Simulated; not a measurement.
NaI: the effect of functional

Crystal: NaI.

```xyz
2
Lattice="0.0000 3.2364 3.2364 3.2364 0.0000 3.2364 3.2364 3.2364 0.0000" Properties=species:S:1:pos:R:3 pbc="T T T"
I     3.2364    3.2364    3.2364
Na    0.0000    0.0000    0.0000
```

Alike in all runs:

* Program: an electronic-structure code
* Task: band structure
* Potentials or basis: all-electron LAPW, scalar-relativistic
* Cutoff: 133 eV (chosen from the basis error)
* Basis error allowed: 0.001 eV/atom
* k mesh: 7 × 7 × 7
* Occupations: fermi-dirac, width 0.05 eV
* Spin: no spin polarisation

```tsv
functional	gap on the mesh (eV)	pressure (GPa)
PBEsol	3.51	-0.5
LDA	?	?
r2SCAN	4.43	-0.1
```

**Question.** What does the run with functional LDA give?

**Answer.** gap on the mesh 3.33 eV; pressure -1.6 GPa.

Caveats: spin-orbit coupling is left out, which moves the levels of the heavy elements.

Cost: 3 timed runs behind this (inputs of 2 atoms) took 6.4 to 8.4 s of wall time each, on one thread of Arm Neoverse V1. The hosts were shared, and the program was a development build.
